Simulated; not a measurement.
**Cs₂PtC₂ (P-3m1) under strain**

Cs₂PtC₂ (P-3m1) from a database structure, relaxed with r2SCAN. It is trigonal, P-3m1 (No. 164); a = 5.679 Å, c = 5.229 Å in the conventional setting, 29.21 Å³ an atom. Cs is surrounded by 6 C at 3.32–3.75 Å; Pt is surrounded by 2 C at 1.98 Å; C is surrounded by 1 C at 1.26 Å and 1 Pt at 1.98 Å and 6 Cs at 3.32–3.75 Å.

The axes x, y and z are those of this cell:
```
CELL_PARAMETERS angstrom
5.67943 0.00000 0.00000
-2.83971 4.91853 0.00000
0.00000 0.00000 5.22876
ATOMIC_POSITIONS crystal
Cs 0.33333 0.66667 0.27436
Cs 0.66667 0.33333 0.72564
Pt 0.00000 0.00000 0.00000
C 0.00000 0.00000 0.37918
C 0.00000 0.00000 0.62082
```

Unstrained: With PBE the valence top lies at L and the conduction bottom at A, 1.253 eV higher; the smallest vertical gap, at A, is 1.321 eV. With r2SCAN the valence top lies at L and the conduction bottom at A, 1.397 eV higher; the smallest vertical gap, at A, is 1.467 eV. HSE06 gives an indirect gap of 1.977 eV, from L to A; the least direct gap is 2.051 eV at L. Meshes: PBE 6×6×6, r2SCAN 6×6×6, HSE06 6×6×4. Strains are changes of length per length. After each strain the atoms were relaxed again with r2SCAN in this cell and within any symmetry left, so distortions that break it or need a larger cell weren't tested; points keep the names that they have in the unstrained zone. The values are computed, spin-unpolarised, and not measurements.

Changes of the least gap in eV (an overlap counts as a negative gap):
```
                           strain  volume change (%)  space group     PBE  r2SCAN   HSE06  energy rise, r2SCAN (meV/atom)
isotropic -4.95 % on every length              -14.1        P-3m1  -0.447  -0.470  -0.534                           112.2
```

Isotropic -4.95 % on every length. HSE06: the gap goes from 1.977 to 1.443 eV (-0.534 eV). Stress change with r2SCAN, compression positive: xx +4.76, yy +4.76, zz +21.35 GPa. For HSE06, dE_g/d ln V = 3.5 eV over this step.

Spin-orbit coupling is left out, which matters wherever the heavy atoms make up the band edges.

The meshes of the hybrids are coarse, so their gaps aren't converged to the digits shown.

Wall times with 5 atoms in the input: PBE single point (2 runs), 2.5 to 3 s each; r2SCAN single point (2 runs), 5.8 to 6.7 s each; HSE06 single point (2 runs), 2.6 to 3.1 min each. They ran on 4 threads of Arm Neoverse V1. Launch command: `dft run input.yaml --threads 4 --pin off --max-ram 4608MiB --backend cpu --events-out ev --progress --plain --runs-dir out`. Each time covers all that its run computed. The hosts were shared with other jobs. The program was a development build.
